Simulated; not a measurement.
# ScGa$_{3}$ under pressure: fit and missing row

ScGa$_{3}$, Pm-3m, a = 4.075 Å. The structure is a COD entry; whether it is the stable form wasn't checked. The program: r2SCAN, PAW, 500 eV, Γ-centred 10×10×10 mesh on 4 atoms, Gaussian smearing 0.10 eV; no spin polarisation. Cell and atoms are relaxed at each pressure, and no other structure is tried, so the rows at high pressure may lie past a change of phase.

```
V (Å³/atom) P (GPa)
     12.054    59.98
     13.543    29.99
     14.763    15.00
     15.597     7.95
     16.367     3.00
     16.922    -0.03
          ?    -3.00
```

Q: Take V0 = 16.922 Å³/atom, count pressures from its P0 = -0.03 GPa, fit the third-order Birch–Murnaghan form to the other rows, and predict the missing volume.

A: With the Eulerian strain f = ½[(V0/V)^(2/3) − 1] and y = (P − P0)/[3f(1 + 2f)^(5/2)], the form is the line y = B0 + 1.5 B0 (B0′ − 4) f. Rows (f, y): 0.12688, 89.6; 0.08004, 86.3; 0.04763, 83.8; 0.02793, 83.1; 0.01124, 85.0. Means f = 0.05874, y = 85.560; Σ(Δf)² = 0.008426, ΣΔfΔy = 0.4130; the slope is their ratio. y = 82.68 + 49.02 f GPa, so B0 = 82.7 GPa and B0′ = 4 + 2 × (49.02)/(3 × 82.68) = 4.40. P = -3.00 GPa is met at f = -0.01288 (y = 82.05), so V = V0 (1 + 2f)^(−3/2) = 17.598 Å³/atom. The run gave 17.586 Å³/atom, so the fit is 0.012 Å³/atom too high, within the rms miss on the fitted rows (0.015 Å³/atom). With a term in f² added B0′ becomes 3.67, so this figure hangs on the form.

The mesh isn't the same in all rows (10×10×10, 12×12×12).

Run times: 7 of the runs behind this (inputs of 4 atoms) needed 41 s to 2.5 min of wall time each (median 62 s), on one thread of Arm Neoverse V2 or Intel Xeon at 2.5 GHz (Skylake/Cascade Lake). For example: r2SCAN cell relaxation, 2.5 min. Launch command: `dft run input.yaml --threads 1 --pin off --max-ram 2560MiB --backend cpu --events-out ev --progress --plain --runs-dir out`. The hosts were shared with other jobs. The program was a development build.
